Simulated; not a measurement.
Input, command and steps of a relaxation.

```yaml
crystal:
  lattice:
    - [1.7771948096, 1.0260639017, 12.0571362394]
    - [-1.7771948096, 1.0260639017, 12.0571362394]
    - [0.0, -2.0521278034, 12.0571362394]
  atoms:
    - { symbol: Hf, position: [0.8695265705, 0.8695265705, 0.8695265705] }
    - { symbol: Hf, position: [0.1304734295, 0.1304734295, 0.1304734295] }
    - { symbol: "N", position: [0.8094439873, 0.8094439873, 0.8094439873] }
    - { symbol: "N", position: [0.1905560127, 0.1905560127, 0.1905560127] }
    - { symbol: Cl, position: [0.586480965, 0.586480965, 0.586480965] }
    - { symbol: Cl, position: [0.413519035, 0.413519035, 0.413519035] }
    - { symbol: Zn, position: [0.0, 0.0, 0.0] }
basis:
  ecutwfc: 420
kpoints:
  mp_grid: { grid: [9, 9, 9] }
hamiltonian:
  xc: pbe
  dispersion: d3bj
scf:
  occupations: { method: gaussian, width: 0.01 }
output:
  forces: true
  stress: true
  eigenvalues: true
relax:
  adjacent_minimum: "off"
  f_tol: 0.025
  max_steps: 60
  cell: { stress_tol: 0.12 }
```

```bash
dft run input.yaml --threads 2 --pin off --max-ram 5120MiB --backend cpu --events-out ev --progress --plain --runs-dir out
```

These are results of an electronic-structure code, DFT PBE+D3(BJ), scalar-relativistic, plane waves, PAW, not measurements.

Of 5 frames 5 are shown, positions in Å and forces in eV/Å; the SCF threshold varies from step to step. Steps run on the plane waves of an earlier cell, with a Pulay correction in the pressure. The basis is chosen afresh for the last frame, the zero of the energies, and can be on the way; energy and pressure step there, also at an unchanged geometry.

```xyz
7
Lattice="1.7772 1.0261 12.0571 -1.7772 1.0261 12.0571 0.0000 -2.0521 12.0571" Properties=species:S:1:pos:R:3:forces:R:3 pbc="T T T" step=1 free_energy_over_end_meV_per_atom=0.36 pressure_GPa=0.23
Hf    0.0000    0.0000   31.4520    0.0000    0.0000    0.0480
Hf    0.0000    0.0000    4.7194    0.0000    0.0000   -0.0480
N     0.0000    0.0000   29.2787    0.0000    0.0000    0.0600
N     0.0000    0.0000    6.8927    0.0000    0.0000   -0.0600
Cl    0.0000    0.0000   21.2138    0.0000    0.0000   -0.0160
Cl    0.0000    0.0000   14.9576    0.0000    0.0000    0.0160
Zn    0.0000    0.0000    0.0000    0.0000    0.0000    0.0000
7
Lattice="1.7766 1.0257 12.1059 -1.7766 1.0257 12.1059 0.0000 -2.0514 12.1059" Properties=species:S:1:pos:R:3:forces:R:3 pbc="T T T" step=2 free_energy_over_end_meV_per_atom=0.29 pressure_GPa=0.02
Hf    0.0000    0.0000   31.5792    0.0000    0.0000   -0.0280
Hf    0.0000    0.0000    4.7384    0.0000    0.0000    0.0280
N     0.0000    0.0000   29.4059    0.0000    0.0000   -0.0530
N     0.0000    0.0000    6.9116    0.0000    0.0000    0.0530
Cl    0.0000    0.0000   21.2940    0.0000    0.0000   -0.0390
Cl    0.0000    0.0000   15.0236    0.0000    0.0000    0.0390
Zn    0.0000    0.0000    0.0000    0.0000    0.0000    0.0000
7
Lattice="1.7775 1.0263 12.1755 -1.7775 1.0263 12.1755 0.0000 -2.0525 12.1755" Properties=species:S:1:pos:R:3:forces:R:3 pbc="T T T" step=3 free_energy_over_end_meV_per_atom=0.27 pressure_GPa=0.04
Hf    0.0000    0.0000   31.7513    0.0000    0.0000   -0.0250
Hf    0.0000    0.0000    4.7752    0.0000    0.0000    0.0250
N     0.0000    0.0000   29.5783    0.0000    0.0000   -0.0060
N     0.0000    0.0000    6.9482    0.0000    0.0000    0.0060
Cl    0.0000    0.0000   21.3903    0.0000    0.0000    0.0190
Cl    0.0000    0.0000   15.1362    0.0000    0.0000   -0.0190
Zn    0.0000    0.0000    0.0000    0.0000    0.0000    0.0000
7
Lattice="1.7774 1.0262 12.1869 -1.7774 1.0262 12.1869 0.0000 -2.0524 12.1869" Properties=species:S:1:pos:R:3:forces:R:3 pbc="T T T" step=4 free_energy_over_end_meV_per_atom=0.27 pressure_GPa=0.00
Hf    0.0000    0.0000   31.7792    0.0000    0.0000    0.0020
Hf    0.0000    0.0000    4.7814    0.0000    0.0000   -0.0020
N     0.0000    0.0000   29.6063    0.0000    0.0000   -0.0010
N     0.0000    0.0000    6.9543    0.0000    0.0000    0.0010
Cl    0.0000    0.0000   21.4100    0.0000    0.0000    0.0010
Cl    0.0000    0.0000   15.1506    0.0000    0.0000   -0.0010
Zn    0.0000    0.0000    0.0000    0.0000    0.0000    0.0000
7
Lattice="1.7774 1.0262 12.1869 -1.7774 1.0262 12.1869 0.0000 -2.0524 12.1869" Properties=species:S:1:pos:R:3:forces:R:3 pbc="T T T" step=5 free_energy_over_end_meV_per_atom=0.00 pressure_GPa=0.02
Hf    0.0000    0.0000   31.7792    0.0000    0.0000    0.0020
Hf    0.0000    0.0000    4.7814    0.0000    0.0000   -0.0020
N     0.0000    0.0000   29.6063    0.0000    0.0000   -0.0010
N     0.0000    0.0000    6.9543    0.0000    0.0000    0.0010
Cl    0.0000    0.0000   21.4100    0.0000    0.0000    0.0000
Cl    0.0000    0.0000   15.1506    0.0000    0.0000    0.0000
Zn    0.0000    0.0000    0.0000    0.0000    0.0000    0.0000
```

The run took 100 s on 2 threads of Arm Neoverse V2 (shared host), peak memory 0.74 GiB.

Spin–orbit coupling is left out, which can shift energies with elements as heavy as these.